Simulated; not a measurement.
**SiO₂: frozen normal mode**

Computed with DFT PBE+D3(BJ), scalar-relativistic, plane waves, PAW. The runs took a 420 eV cutoff, a Γ-centred 6×6×4 mesh and Gaussian smearing (0.05 eV). No spin polarisation. Energies are free energies at this smearing, counted from the undisturbed cell; pressure is positive in compression.

The starting cell (relaxed at this level):

```
Si O
1.0
     4.91528    0.00000    0.00000
    -2.45764    4.25676    0.00000
     0.00000    0.00000    5.42209
Si O
3 6
Cartesian
  2.2911 0.0000 3.6147
  -1.1456 1.9842 1.8074
  1.3121 2.2726 0.0000
  0.3387 1.7459 1.1941
  0.7763 3.6771 4.8088
  -1.1150 3.0905 3.0015
  1.3426 1.1663 4.2280
  2.7964 2.5109 0.6133
  3.2339 0.5796 2.4206
```

A zone-centre mode of this cell is frozen in: each atom moves by x times its row below, so x is the largest displacement.
```
atom ux uy uz
 Si1  -0.052  -0.348  -0.936
 Si2  -0.134   0.098   0.180
 Si3   0.294  -0.054   0.756
  O4  -0.499   0.060   0.030
  O5   0.109   0.428   0.239
  O6   0.124  -0.283  -0.269
  O7  -0.361  -0.029  -0.285
  O8   0.338  -0.157   0.209
  O9   0.099   0.513   0.076
```

| x (Å) | ΔE (meV/cell) |
| --- | --- |
| -0.3000 | 5577.6 |
| -0.2250 | 3108.7 |
| -0.1500 | 1365.1 |
| -0.0750 | 336.4 |
| 0.0000 | 0.0 |
| 0.0750 | 325.2 |
| 0.1500 | 1278.1 |
| 0.2250 | 2828.2 |
| 0.2625 | 3819.8 |
| 0.3000 | 4953.2 |

**Question.** Predict the force along the mode (eV/Å) at each point.

**Answer.**
```tsv
x (Å)	force along the mode (eV/Å)
-0.3000	37.76
-0.2250	28.07
-0.1500	18.45
-0.0750	9.04
0.0000	0.00
0.0750	-8.60
0.1500	-16.75
0.2250	-24.54
0.2625	-28.34
0.3000	-32.11
```

Cost: 10 runs of about 1.7 core-minutes in all, on Intel Xeon 6975P-C (Granite Rapids) (shared hosts).